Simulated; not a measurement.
# BaMoO3 under strain

All numbers below come from an electronic-structure code, DFT PBE, scalar-relativistic, plane waves, PAW. Run with 420 eV cutoff, 10×10×10 k-mesh, Gaussian smearing of 0.10 eV, no spin polarisation.

Starting point, cell and atoms relaxed:

```xyz
5
Lattice="4.0597 0.0000 0.0000 0.0000 4.0597 0.0000 0.0000 0.0000 4.0597" Properties=species:S:1:pos:R:3 pbc="T T T"
Ba    2.0298    2.0298    2.0298
Mo    0.0000    0.0000    0.0000
O     0.0000    2.0298    0.0000
O     0.0000    0.0000    2.0298
O     2.0298    0.0000    0.0000
```

Deformation: c alone is stretched, the rest of the cell is held and the atoms relax, all within the symmetry that the strain leaves. Energies are extrapolated to zero smearing.

| strain (%) | ΔE (meV/atom) | a (Å) | b (Å) | c (Å) |
| --- | --- | --- | --- | --- |
| -6.0 | 53.3 | 4.060 | 4.060 | 3.816 |
| -4.0 | 21.1 | 4.060 | 4.060 | 3.897 |
| -2.0 | 4.9 | 4.060 | 4.060 | 3.978 |
| +0.0 | 0.0 | 4.060 | 4.060 | 4.060 |
| +2.0 | 4.3 | 4.060 | 4.060 | 4.141 |
| +4.0 | 16.7 | 4.060 | 4.060 | 4.222 |
| +6.0 | 35.5 | 4.060 | 4.060 | 4.303 |

(1) What stiffness (1/V) d²E/dε² at zero strain does a cubic fit over all points give?

Answers

(1) A cubic fit gives (1/V) d²E/dε² = 297 GPa at zero strain (the elastic constant along c at held a and b).

Symmetry holds off the tilts and polar distortions that many cubic perovskites undergo.

Cost: 7 of the runs behind this (PBE single point; inputs of 5 atoms) needed 9.2 to 20 s of wall time each (median 16 s), on one thread of Intel Xeon Platinum 8259CL (Skylake/Cascade Lake). Launch command: `dft run input.yaml --threads 1 --pin off --max-ram 2560MiB --backend cpu --events-out ev --progress --plain --runs-dir out`. The hosts were shared with other jobs. The program was a development build.
